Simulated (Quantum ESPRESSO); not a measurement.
A run of Quantum ESPRESSO 7.5:

File pw.in:

```
&CONTROL
  calculation = 'scf'
  prefix = 'pwscf'
  outdir = './tmp'
  pseudo_dir = './pseudo'
  tprnfor = .true.
  disk_io = 'nowf'
/
&SYSTEM
  ibrav = 0
  nat = 3
  ntyp = 2
  ecutwfc = 66
  nbnd = 16
  input_dft = 'hse'
  occupations = 'fixed'
  nqx1 = 5
  nqx2 = 5
  nqx3 = 3
  ecutfock = 132
/
&ELECTRONS
  conv_thr = 1d-07
  electron_maxstep = 120
  mixing_beta = 0.5
  adaptive_thr = .true.
/
ATOMIC_SPECIES
Zr    91.2240 Zr_ONCV_PBE-1.2.upf
S     32.0600 S_ONCV_PBE-1.2.upf
CELL_PARAMETERS angstrom
   3.6913825498    0.0000000000    0.0000000000
  -1.8456912749    3.1968310632    0.0000000000
   0.0000000000    0.0000000000    6.0410770100
ATOMIC_POSITIONS crystal
Zr     0.0000000000    0.0000000000    0.0000000000
S      0.3333333333    0.6666666667    0.2379099700
S      0.6666666667    0.3333333333    0.7620900300
K_POINTS automatic
5 5 3 0 0 0
```

Potentials or basis: SG15 PBE 1.2.

Launch:

```sh
$ OMP_NUM_THREADS=1 mpirun -n 2 pw.x -nk 2 -in pw.in > pw.out
```

Hardware: 2 MPI ranks on Arm Neoverse V2, on a shared host.

Problem. How long does it take, and how much memory?

Solution. Wall time 6.4 min on 2 MPI ranks on Arm Neoverse V2, on a shared host, peak memory 1.3 GiB a rank. Counts: scf iterations 17, k pools 2, bands 16, k points 12, g dense 34811.
